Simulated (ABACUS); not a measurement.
# TiFe (Pm-3m) in ABACUS: reference runs, part 2 of 2

ABACUS 3.10.1.

### 3 Single point, PBE, collinear spin, ferromagnetic start (atoms moved at random, drawn with an rms of 0.05 Å)

Input file INPUT:

```
INPUT_PARAMETERS
suffix              TiFe
calculation         scf
basis_type          pw
pseudo_dir          ./
symmetry            1
dft_functional      pbe
ecutwfc             90
pseudo_rcut         10
nspin               2
nbands              20
ks_solver           dav
smearing_method     fd
smearing_sigma      0.00367493
scf_thr             1e-08
scf_nmax            100
mixing_type         broyden
mixing_beta         0.4
cal_force           1
cal_stress          1
kpar                4
```

Input file STRU:

```
ATOMIC_SPECIES
Fe 55.8450 Fe.upf
Ti 47.8670 Ti.upf

LATTICE_CONSTANT
1.8897261246

LATTICE_VECTORS
2.9760000000 0.0000000000 0.0000000000
0.0000000000 2.9760000000 0.0000000000
0.0000000000 0.0000000000 2.9760000000

ATOMIC_POSITIONS
Direct

Fe
0.0
1
0.0023240000 -0.0082210000 0.0089020000 1 1 1 mag 3

Ti
0.0
1
0.4922600000 0.5024020000 0.5047130000 1 1 1 mag 1
```

Input file KPT:

```
K_POINTS
0
Gamma
9 9 9 0 0 0
```

Potentials or basis: PseudoDojo NC SR 0.4.1 PBE standard, plane waves.

Started as:

```
> OMP_NUM_THREADS=1 mpirun -np 4 abacus > log
```

running log:

```text
ABACUS v3.10.1

               Atomic-orbital Based Ab-initio Computation at UStc

 ------------------------------------------------------------------------------------

 READING GENERAL INFORMATION
                           global_out_dir = OUT.TiFe/
                           global_in_card = INPUT
                               pseudo_dir = ./
                              orbital_dir =
                                    DSIZE = 4
                                    GSIZE = 1

 READING UNITCELL INFORMATION
                                    ntype = 2
                  lattice constant (Bohr) = 1.88973
              lattice constant (Angstrom) = 1

 READING ATOM TYPE 1
                               atom label = Fe
                      L=0, number of zeta = 1
                      L=1, number of zeta = 1
                      L=2, number of zeta = 1
             number of atom for this type = 1
               magnetization of element 1 = 3

 READING ATOM TYPE 2
                               atom label = Ti
                      L=0, number of zeta = 1
                      L=1, number of zeta = 1
                      L=2, number of zeta = 1
             number of atom for this type = 1
               magnetization of element 2 = 1

                        TOTAL ATOM NUMBER = 2
DIRECT COORDINATES
    atom                   x                   y                   z     mag                  vx                  vy                  vz
taud_Fe1            0.0023240000        0.9917790000        0.0089020000  3.0000        0.0000000000        0.0000000000        0.0000000000
taud_Ti1            0.4922600000        0.5024020000        0.5047130000  1.0000        0.0000000000        0.0000000000        0.0000000000

                          Volume (Bohr^3) = 177.867
                             Volume (A^3) = 26.3571

 Lattice vectors: (Cartesian coordinate: in unit of a_0)
               +2.976                  +0                  +0
                   +0              +2.976                  +0
                   +0                  +0              +2.976
 Reciprocal vectors: (Cartesian coordinate: in unit of 2 pi/a_0)
            +0.336022                  -0                  +0
                   -0           +0.336022                  -0
                   +0                  -0           +0.336022
 The esolver type has been set to : ksdft_pw

                PAO radial cut off (Bohr) = 10

 Read in pseudopotential file is Fe.upf
                     pseudopotential type = NC
          exchange-correlation functional = PBE
                 nonlocal core correction = 1
                        valence electrons = 16
                                     lmax = 2
                           number of zeta = 4
                     number of projectors = 6
                           L of projector = 0
[... 5 lines left out ...]
                PAO radial cut off (Bohr) = 10

 Read in pseudopotential file is Ti.upf
                     pseudopotential type = NC
          exchange-correlation functional = PBE
                 nonlocal core correction = 1
                        valence electrons = 12
                                     lmax = 2
                           number of zeta = 4
                     number of projectors = 6
                           L of projector = 0
                           L of projector = 0
                           L of projector = 1
                           L of projector = 1
                           L of projector = 2
                           L of projector = 2
     initial pseudo atomic orbital number = 20
 The readin total magnetization is 4

 SETUP THE ELECTRONS NUMBER
            electron number of element Fe = 16
      total electron number of element Fe = 16
            electron number of element Ti = 12
      total electron number of element Ti = 12
            AUTOSET number of electrons:  = 28
                           occupied bands = 14
                                   NBANDS = 20
                                   NLOCAL = 18

%%%%%%%%%%%%%%%%%%%%%%%%%%%%%%%%%%%%%%%%%%%%%%%%%%%%%%%%%%%%%%%%%%%%%%%%%%%%%%%%%%%%%%%%%%%%%%%%%%%%%%%%%%
[... 83 lines left out ...]
     IBZ    DIRECT_X    DIRECT_Y    DIRECT_Z  WEIGHT  ibz2bz
       1  0.00000000  0.00000000  0.00000000  0.0014       0
       2  0.11111111  0.00000000  0.00000000  0.0027       1
       3  0.22222222  0.00000000  0.00000000  0.0027       2
       4  0.33333333  0.00000000  0.00000000  0.0027       3
       5  0.44444444  0.00000000  0.00000000  0.0027       4
       6  0.00000000  0.11111111  0.00000000  0.0027       9
[... 22 lines left out ...]
      29  0.44444444 -0.33333333  0.00000000  0.0027      32
      30 -0.33333333  0.33333333  0.00000000  0.0027      33
[... 335 further k points ...]

                               nkstot now = 365
[... K-POINTS DIRECT COORDINATES: 365 rows ...]

           k-point number in this process = 92
       minimum distributed K point number = 91
[... stars of the k points ...]
                             nks(nspin=2) = 184
                          nkstot(nspin=2) = 730

[... K-POINTS CARTESIAN COORDINATES: 184 rows ...]

[... K-POINTS DIRECT COORDINATES: 184 rows ...]

 SETUP PLANE WAVES FOR WAVE FUNCTIONS
     energy cutoff for wavefunc (unit:Ry) = 90
              fft grid for wave functions = [ 36, 36, 36 ]
                    number of plane waves = 3191
                         number of sticks = 261

 PARALLEL PW FOR WAVE FUNCTIONS
     PROC   COLUMNS(POT)             PW
        1            261           3191
 --------------- sum -------------------
        1            261           3191

 SETUP NONLOCAL PSEUDOPOTENTIALS IN PLANE WAVE BASIS
 Fe non-local projectors:
 projector 1 L=0
 projector 2 L=0
 projector 3 L=1
 projector 4 L=1
 projector 5 L=2
 projector 6 L=2
 Ti non-local projectors:
 projector 1 L=0
 projector 2 L=0
 projector 3 L=1
 projector 4 L=1
 projector 5 L=2
 projector 6 L=2
      TOTAL NUMBER OF NONLOCAL PROJECTORS = 36

 Init Non-Local PseudoPotential table :
 Init Non-Local-Pseudopotential done.

                                     npwx = 2581

 Make real space PAO into reciprocal space.
       max mesh points in Pseudopotential = 1001
     dq(describe PAO in reciprocal space) = 0.01
                                    max q = 1143

 number of pseudo atomic orbitals for Fe is 4
WARNING: norm of atomic wavefunction # 4 of atomic type Fe is 0.999905, renormalized

 number of pseudo atomic orbitals for Ti is 4
WARNING: norm of atomic wavefunction # 3 of atomic type Ti is 0.999984, renormalized
WARNING: norm of atomic wavefunction # 4 of atomic type Ti is 0.999619, renormalized

 -------------------------------------------
 SELF-CONSISTENT
 -------------------------------------------
                                 init_chg = atomic

 PW ALGORITHM --------------- ION=   1  ELEC=   1--------------------------------
          total magnetism (Bohr mag/cell) = 1.17116
       absolute magnetism (Bohr mag/cell) = 1.71287
                        nelec for spin up = 14.5856
                      nelec for spin down = 13.4144
[... 193 lines left out ...]
 Density error is 4.71785939321e-09
                          Error Threshold = 1.35936113463e-09
----------------------------------------------------------
     Energy           Rydberg                 eV
----------------------------------------------------------
 E_KohnSham     -369.4416140534      -5026.5110294432
 E_KS(sigma->0) -369.4414218302      -5026.5084141126
 E_Harris       -369.4417719300      -5026.5131774649
 E_band         -25.9630798465       -353.2458235411
 E_one_elec     -149.0496874741      -2027.9250347676
 E_Hartree      89.1009579339        1212.2807251591
 E_xc           -52.9631740762       -720.6009516029
 E_Ewald        -256.5293259905      -3490.2605375706
 E_entropy(-TS) -0.0003844464        -0.0052306612
 E_descf        0.0000000000         0.0000000000
 E_exx          0.0000000000         0.0000000000
 E_Fermi        1.2509823432         17.0204879646
----------------------------------------------------------

 charge density convergence is achieved
 final etot is -5026.5110294 eV
 EFERMI = 17.020487965 eV

 STATE ENERGY(eV) AND OCCUPATIONS    NSPIN == 2
SPIN UP :
 1/92 kpoint (Cartesian) = 0.0000 0.0000 0.0000 (2553 pws)
       1       -69.8359     0.00137174
       2       -39.8414     0.00137174
       3       -35.8856     0.00137174
       4       -35.8847     0.00137174
       5       -35.8844     0.00137174
       6       -15.9552     0.00137174
[... 122 lines left out ...]
      19        20.1081    4.16556e-30
      20        25.4240    2.79399e-76

[... levels at 178 further k points ...]

------------------------------------------------------------------------------------------
 TOTAL-FORCE (eV/Angstrom)
------------------------------------------------------------------------------------------
                       Fe1        -0.1422737468         0.1501720958        -0.0592342629
                       Ti1         0.1422737468        -0.1501720958         0.0592342629
------------------------------------------------------------------------------------------

----------------------------------------------------------------
 TOTAL-STRESS (KBAR)
----------------------------------------------------------------
       -39.8894128589        -0.1763192552         0.0699735064
        -0.1763192552       -39.9232000940        -0.0737942123
         0.0699735064        -0.0737942123       -39.6429554157
----------------------------------------------------------------
 TOTAL-PRESSURE: -39.818523 KBAR

 --------------------------------------------
 !FINAL_ETOT_IS -5026.5110294431715374 eV
 --------------------------------------------
```

Hardware: 4 MPI ranks of Intel Xeon Platinum 8488C (Sapphire Rapids), shared host.

Results:

```
Free energy            : -5026.5110 eV
Pressure               : -4.0 GPa
Largest force          : 0.215 eV/Å
Band gap on the k mesh : none (metal or under the smearing width)
Net moment             : 0.00 μB per cell
Absolute moment        : 0.00 μB per cell
```

Forces in eV/Å, atoms in the order of the input:
```
Fe  -0.142  0.150 -0.059
Ti   0.142 -0.150  0.059
```

Caveat: the starting moments collapsed, and a magnetic state may lie lower.
